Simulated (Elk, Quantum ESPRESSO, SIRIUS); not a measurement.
## Programs and potentials compared: the bulk modulus of 8 crystals

The same calculation (PBE, Γ-centred k mesh with a spacing near 0.25 Å⁻¹, Fermi-Dirac smearing of 0.05 eV, no spin-orbit coupling) was run on each cell with:

- A: Elk, APW+lo, large basis, all-electron
- B: Quantum ESPRESSO, SSSP 1.3 efficiency PBE, cutoffs 748 to 816 eV
- C: SIRIUS, PseudoDojo 0.4.1 PBE standard (scalar relativistic), cutoffs 557 to 1152 eV

Moduli come from Birch-Murnaghan fits over scaled cells with fixed shape and fractions, which off cubic symmetry can lie above the relaxed values. Not every cell is the stable form of its formula. Spin polarisation and spin-orbit coupling are off unless named.

| crystal | A (GPa) | B (GPa) | C (GPa) |
| --- | --- | --- | --- |
| TaN (Fm-3m) | 326.92 | 331.03 | 328.74 |
| MgS (Fm-3m) | 73.93 | ? | 73.84 |
| HfO2 (Fm-3m) | 245.34 | 247.14 | 247.76 |
| Ca (Fm-3m) | 17.24 | ? | 17.26 |
| Al (Fm-3m) | 78.83 | ? | 79.63 |
| MgB2 (P6/mmm, 3 atoms) | 152.15 | 153.33 | 151.85 |
| Pt (Fm-3m) | 247.77 | 250.30 | 249.34 |
| W (Im-3m) | 298.77 | 303.07 | 301.30 |

Problem. Estimate what B gave in the places left open.

Solution. In the rows shown B lies +1.02 % from the all-electron result in the median. The runs gave MgS 74.86 GPa (+1.26 %); Ca 17.27 GPa (+0.17 %); Al 79.38 GPa (+0.70 %). The figures use the values as printed, and the reference carries errors of its own.

The version of Quantum ESPRESSO was 7.5.
